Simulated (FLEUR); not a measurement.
# NbRh (P1) in FLEUR: convergence with Gmax

Aim: find how far Gmax must go before the results for NbRh settle, at PBEsol. This setting moves, with any that are tied to it; all else stays.

Program: FLEUR MaX-R8.1 (later development tree). These are calculated values, not measurements. Logs are shortened: lines on timing, memory, paths and dates and some standing lists are left out, and cuts for length are marked.

**1. The cell of the first run**

The typed cell holds 2 atoms: a = 2.842 Å, b = 2.842 Å, c = 3.809 Å, α = 90.00°, β = 90.00°, γ = 90.00°.

The cell isn't the ideal one: atoms moved at random.

**2. With Gmax 9**

inp.xml reads:

```xml
<?xml version="1.0" encoding="UTF-8" standalone="no"?>
<fleurInput fleurInputVersion="0.39">
   <comment>
      NbRh                                                                                                
   </comment>
   <calculationSetup>
      <cutoffs Kmax="4.21" Gmax="9.0" GmaxXC="9.0" numbands="0"/>
      <scfLoop itmax="60" minDistance="0.00001" maxIterBroyd="15" imix="Anderson" alpha="0.05" precondParam="0.0" spinf="2.0" sdNocoIR="T"/>
      <coreElectrons ctail="T" frcor="F" kcrel="0" coretail_lmax="0"/>
      <xcFunctional name="PBEs" relativisticCorrections="F"/>
      <magnetism jspins="1"/>
      <soc l_soc="F" theta="0.0" phi="0.0" spav="F"/>
      <expertModes spex="0" secvar="F"/>
      <geometryOptimization l_f="T" forcealpha="1.0" forcemix="BFGS" epsdisp="0.0005" epsforce="0.0002"/>
      <ldaU l_linMix="F" mixParam="0.05" spinf="1.0"/>
   </calculationSetup>
   <cell>
      <bzIntegration valenceElectrons="30.0" mode="hist" fermiSmearingEnergy="0.00183747">
         <kPointListSelection listName="default-1"/>
         <!-- k-points included here -->
         <xi:include xmlns:xi="http://www.w3.org/2001/XInclude" href="kpts.xml"> </xi:include>
      </bzIntegration>
      <!-- symmetry operations included here -->
      <xi:include xmlns:xi="http://www.w3.org/2001/XInclude" href="sym.xml"> </xi:include>
      <bulkLattice scale="1.0">
         <bravaisMatrix>
            <row-1>    5.3706016461132000     0.0000000000000000     0.0000000000000000</row-1>
            <row-2>    0.0000000000000000     5.3706016461132000     0.0000000000000000</row-2>
            <row-3>    0.0000000000000000     0.0000000000000000     7.1979668086014001</row-3>
         </bravaisMatrix>
      </bulkLattice>
   </cell>
[... 16 lines left out ...]
         <lo type="SCLO" l="3" n="4" eDeriv="2"/>
      </species>
      <species name="Niobium (Nb)" element="Nb" atomicNumber="41">
         <mtSphere radius="2.33" gridPoints="781" logIncrement="0.016"/>
         <atomicCutoffs lmax="9" lnonsphr="9"/>
         <electronConfig flipSpins="F">
            <coreConfig>(1s1/2) (2s1/2) (2p1/2) (2p3/2) (3s1/2) (3p1/2) (3p3/2) (3d3/2) (3d5/2)</coreConfig>
            <valenceConfig>(4s1/2) (4p1/2) (4p3/2) (5s1/2) (4d3/2) (4d5/2)</valenceConfig>
            <stateOccupation state="(5s1/2)" spinUp="0.500000" spinDown="0.500000"/>
            <stateOccupation state="(4d3/2)" spinUp="0.800000" spinDown="0.800000"/>
            <stateOccupation state="(4d5/2)" spinUp="1.200000" spinDown="1.200000"/>
         </electronConfig>
         <energyParameters s="5" p="5" d="4" f="4"/>
         <lo type="SCLO" l="0" n="4" eDeriv="0"/>
         <lo type="SCLO" l="1" n="4" eDeriv="0"/>
         <lo type="SCLO" l="1" n="4" eDeriv="1"/>
         <lo type="SCLO" l="2" n="4" eDeriv="2"/>
         <lo type="SCLO" l="3" n="4" eDeriv="2"/>
      </species>
   </atomSpecies>
   <atomGroups>
      <atomGroup species="Rhodium (Rh)">
         <relPos label="                   1">.4979650000 .4939990000 -.4999220000</relPos>
         <force calculate="T" relaxXYZ="TTT"/>
      </atomGroup>
      <atomGroup species="Niobium (Nb)">
         <relPos label="                   2">-.0011390000 .0143270000 -.0172680000</relPos>
         <force calculate="T" relaxXYZ="TTT"/>
      </atomGroup>
   </atomGroups>
   <output dos="F" band="F" slice="F">
      <checks vchk="F" cdinf="F"/>
      <bandDOS minEnergy="-.5*Htr" maxEnergy="0.5*Htr" sigma="0.015" storeEVData="T"/>
      <vacuumDOS vacdos="F" integ="F" star="F" nstars="0" locx1="0.0" locy1="0.0" locx2="0.0" locy2="0.0" nstm="0" tworkf="0.0"/>
      <unfoldingBand unfoldBand="F" supercellX="1" supercellY="1" supercellZ="1"/>
      <plotting iplot="0" polar="F">
         <plot TwoD="T" vec1="  1.0  0.0  0.0" vec2="  0.0  1.0  0.0" vec3="  0.0  0.0  1.0" zero="  0.0  0.0  0.0" file="plot"/>
      </plotting>
      <chargeDensitySlicing numkpt="0" minEigenval="0.0" maxEigenval="0.0" nnne="0" pallst="F"/>
      <specialOutput eonly="F"/>
      <moessbauerParams electricFieldGradient="T" isomerShift="T" coreHyperfine="T" valenceHyperfine="T"/>
      <magneticCircularDichroism mcd="F" energyLo="-10.0" energyUp="0.0"/>
   </output>
  <!-- We include the file relax.xml here to enable relaxations (see documentation) -->
  <xi:include xmlns:xi="http://www.w3.org/2001/XInclude" href="relax.xml"> <xi:fallback/> </xi:include>
</fleurInput>
```

crystal.txt reads:

```
NbRh
&input cartesian=F /
2.8420000000  0.0000000000  0.0000000000
0.0000000000  2.8420000000  0.0000000000
0.0000000000  0.0000000000  3.8090000000
1.8897261246
1.0 1.0 1.0

2
45 0.4979650000  0.4939990000  0.5000780000
41 -0.0011390000  0.0143270000  -0.0172680000

&kpt div1=4 div2=4 div3=3 gamma=T /
```

Potentials or basis: all-electron, FLAPW.

On the command line:

```sh
> inpgen -f crystal.txt -profile fastHighL
> # inp.xml edited to the form shown
> fleur_MPI
```

Log:

```text
Welcome to FLEUR        (www.flapw.de)
      MaX-Release 8.1          (www.max-centre.eu)

 ========== k-point set info ==========
 Selected k-point list: default-1
 k-point list type: mesh
 4 x 4 x 3
 Number of k points: 26

 ------------Calculation Setup---------------------------
 Number of MPI-tasks      :            1
 Number of PE/node        :            1
 Number of OMP-threads    :            1
 Most efficient MPI parallelization for:
           1           2          13          26
 Additional eigenvalue parallelization possible
 Number of basis functions:          336
 Approximate size of matrices (H+S) per k-point:         0.003 GB
 --------------------------------------------------------
 Iteration:     1   Distance:      16.41677019 me/bohr^3
 Iteration:     2   Distance:      14.83862691 me/bohr^3
 Iteration:     3   Distance:       5.98249080 me/bohr^3
 Iteration:     4   Distance:       3.93298344 me/bohr^3
 Iteration:     5   Distance:       2.50715145 me/bohr^3
 Iteration:     6   Distance:       0.87684410 me/bohr^3
 Iteration:     7   Distance:       0.98314570 me/bohr^3
 Iteration:     8   Distance:       0.18090884 me/bohr^3
 Iteration:     9   Distance:       0.13968574 me/bohr^3
 Iteration:    10   Distance:       0.04129452 me/bohr^3
 Iteration:    11   Distance:       0.01616850 me/bohr^3
 Iteration:    12   Distance:       0.02363571 me/bohr^3
 Iteration:    13   Distance:       0.00489318 me/bohr^3
 Iteration:    14   Distance:       0.00100799 me/bohr^3
 Iteration:    15   Distance:       0.00061661 me/bohr^3
 Iteration:    16   Distance:       0.00044348 me/bohr^3
 Iteration:    17   Distance:       0.00026401 me/bohr^3
 Iteration:    18   Distance:       0.00008096 me/bohr^3
 Iteration:    19   Distance:       0.00002536 me/bohr^3
 Iteration:    20   Distance:       0.00000528 me/bohr^3
 Reset of history

 ********************************************************************
 Run finished successfully
 Stop message:
   Structural relaxation: new displacements generated
 ********************************************************************
```

Run time: 2 min. Hardware: 1 thread of Arm Neoverse V1, shared host; peak memory 0.16 GiB.

Results:

* Free energy: -234054.1210 eV
* Largest force: 0.621 eV/Å
* Band gap on the k mesh: none (metal or under the smearing width)
* Valence electrons inside the program's atomic spheres: Rh 15.36; Nb 10.50 (radii Rh 2.33, Nb 2.33 bohr)

**3. With Gmax 10.3**

Changes to inp.xml since step 2:

```diff
@@ -6,3 +6,3 @@
    <calculationSetup>
-      <cutoffs Kmax="4.21" Gmax="9.0" GmaxXC="9.0" numbands="0"/>
+      <cutoffs Kmax="4.21" Gmax="10.3" GmaxXC="10.3" numbands="0"/>
       <scfLoop itmax="60" minDistance="0.00001" maxIterBroyd="15" imix="Anderson" alpha="0.05" precondParam="0.0" spinf="2.0" sdNocoIR="T"/>
```

crystal.txt is that of step 2.

Potentials or basis: all-electron, FLAPW.

On the command line:

```sh
> inpgen -f crystal.txt -profile fastHighL
> # inp.xml edited to the form shown
> fleur_MPI
```

Wall time 2 min (1 thread of Arm Neoverse V1, shared host); peak memory 0.16 GiB.

Results:

```
Free energy                                           : -234054.1212 eV
Largest force                                         : 0.622 eV/Å
Band gap on the k mesh                                : none (metal or under the smearing width)
Valence electrons inside the program's atomic spheres : Rh 15.36; Nb 10.50 (radii Rh 2.33, Nb 2.33 bohr)
```

**4. With Gmax 11.7**

Changes to inp.xml since step 3:

```diff
@@ -6,3 +6,3 @@
    <calculationSetup>
-      <cutoffs Kmax="4.21" Gmax="10.3" GmaxXC="10.3" numbands="0"/>
+      <cutoffs Kmax="4.21" Gmax="11.7" GmaxXC="11.7" numbands="0"/>
       <scfLoop itmax="60" minDistance="0.00001" maxIterBroyd="15" imix="Anderson" alpha="0.05" precondParam="0.0" spinf="2.0" sdNocoIR="T"/>
```

crystal.txt is that of step 3.

On the command line:

```sh
> inpgen -f crystal.txt -profile fastHighL
> # inp.xml edited to the form shown
> fleur_MPI
```

Wall time 2 min (1 thread of Arm Neoverse V1, shared host); peak memory 0.16 GiB.

What came out:

| Property | Result |
| --- | --- |
| Free energy | -234054.1214 eV |
| Largest force | 0.622 eV/Å |
| Band gap on the k mesh | none (metal or under the smearing width) |
| Valence electrons inside the program's atomic spheres | Rh 15.36; Nb 10.50 (radii Rh 2.33, Nb 2.33 bohr) |

**5. With Gmax 13.5**

Changes to inp.xml since step 4:

```diff
@@ -6,3 +6,3 @@
    <calculationSetup>
-      <cutoffs Kmax="4.21" Gmax="11.7" GmaxXC="11.7" numbands="0"/>
+      <cutoffs Kmax="4.21" Gmax="13.5" GmaxXC="13.5" numbands="0"/>
       <scfLoop itmax="60" minDistance="0.00001" maxIterBroyd="15" imix="Anderson" alpha="0.05" precondParam="0.0" spinf="2.0" sdNocoIR="T"/>
```

crystal.txt is that of step 4.

On the command line:

```sh
> inpgen -f crystal.txt -profile fastHighL
> # inp.xml edited to the form shown
> fleur_MPI
```

Run time: 2.1 min. Hardware: 1 thread of Arm Neoverse V1, shared host; peak memory 0.17 GiB.

What came out:

```
Free energy                                           : -234054.1214 eV
Largest force                                         : 0.622 eV/Å
Band gap on the k mesh                                : none (metal or under the smearing width)
Valence electrons inside the program's atomic spheres : Rh 15.36; Nb 10.50 (radii Rh 2.33, Nb 2.33 bohr)
```

**6. With Gmax 15.8**

Changes to inp.xml since step 5:

```diff
@@ -6,3 +6,3 @@
    <calculationSetup>
-      <cutoffs Kmax="4.21" Gmax="13.5" GmaxXC="13.5" numbands="0"/>
+      <cutoffs Kmax="4.21" Gmax="15.8" GmaxXC="15.8" numbands="0"/>
       <scfLoop itmax="60" minDistance="0.00001" maxIterBroyd="15" imix="Anderson" alpha="0.05" precondParam="0.0" spinf="2.0" sdNocoIR="T"/>
```

crystal.txt is that of step 5.

Potentials or basis: all-electron, FLAPW.

On the command line:

```sh
> inpgen -f crystal.txt -profile fastHighL
> # inp.xml edited to the form shown
> fleur_MPI
```

Wall time 2.1 min (1 thread of Arm Neoverse V1, shared host); peak memory 0.18 GiB.

What came out:

| Item | Value |
| --- | --- |
| Free energy | -234054.1214 eV |
| Largest force | 0.622 eV/Å |
| Band gap on the k mesh | none (metal or under the smearing width) |
| Valence electrons inside the program's atomic spheres | Rh 15.36; Nb 10.50 (radii Rh 2.33, Nb 2.33 bohr) |

**7. With Gmax 18**

Changes to inp.xml since step 6:

```diff
@@ -6,3 +6,3 @@
    <calculationSetup>
-      <cutoffs Kmax="4.21" Gmax="15.8" GmaxXC="15.8" numbands="0"/>
+      <cutoffs Kmax="4.21" Gmax="18.0" GmaxXC="18.0" numbands="0"/>
       <scfLoop itmax="60" minDistance="0.00001" maxIterBroyd="15" imix="Anderson" alpha="0.05" precondParam="0.0" spinf="2.0" sdNocoIR="T"/>
```

crystal.txt is that of step 6.

On the command line:

```sh
> inpgen -f crystal.txt -profile fastHighL
> # inp.xml edited to the form shown
> fleur_MPI
```

Wall time 2.2 min (1 thread of Arm Neoverse V1, shared host); peak memory 0.19 GiB.

Results:

| Quantity | Value |
| --- | --- |
| Free energy | -234054.1214 eV |
| Largest force | 0.622 eV/Å |
| Band gap on the k mesh | none (metal or under the smearing width) |
| Valence electrons inside the program's atomic spheres | Rh 15.36; Nb 10.50 (radii Rh 2.33, Nb 2.33 bohr) |

**8. With Gmax 22.5**

Changes to inp.xml since step 7:

```diff
@@ -6,3 +6,3 @@
    <calculationSetup>
-      <cutoffs Kmax="4.21" Gmax="18.0" GmaxXC="18.0" numbands="0"/>
+      <cutoffs Kmax="4.21" Gmax="22.5" GmaxXC="22.5" numbands="0"/>
       <scfLoop itmax="60" minDistance="0.00001" maxIterBroyd="15" imix="Anderson" alpha="0.05" precondParam="0.0" spinf="2.0" sdNocoIR="T"/>
```

crystal.txt is that of step 7.

On the command line:

```sh
> inpgen -f crystal.txt -profile fastHighL
> # inp.xml edited to the form shown
> fleur_MPI
```

Wall time 2.5 min (1 thread of Arm Neoverse V1, shared host); peak memory 0.24 GiB.

What came out:

| Quantity | Value |
| --- | --- |
| Free energy | -234054.1214 eV |
| Largest force | 0.622 eV/Å |
| Band gap on the k mesh | none (metal or under the smearing width) |
| Valence electrons inside the program's atomic spheres | Rh 15.36; Nb 10.50 (radii Rh 2.33, Nb 2.33 bohr) |

**9. Result**

| Gmax | energy less the tightest run, at zero smearing (meV/atom) | SCF cycles | CPU time (s) | peak memory (GiB) |
| --- | --- | --- | --- | --- |
| 9 | 0.21 | 21 | 120 | 0.16 |
| 10.3 | 0.11 | 21 | 120 | 0.16 |
| 11.7 | 0.03 | 21 | 120 | 0.16 |
| 13.5 | 0.01 | 21 | 120 | 0.17 |
| 15.8 | 0.00 | 21 | 130 | 0.18 |
| 18 | 0.00 | 21 | 130 | 0.19 |
| 22.5 | 0.00 | 21 | 150 | 0.24 |

Against the tightest run, the energy stays within 1 meV/atom from 9 on. The tightest run that finished is the yardstick and may itself not be fully converged.

Caveats: all runs use coarse meshes.
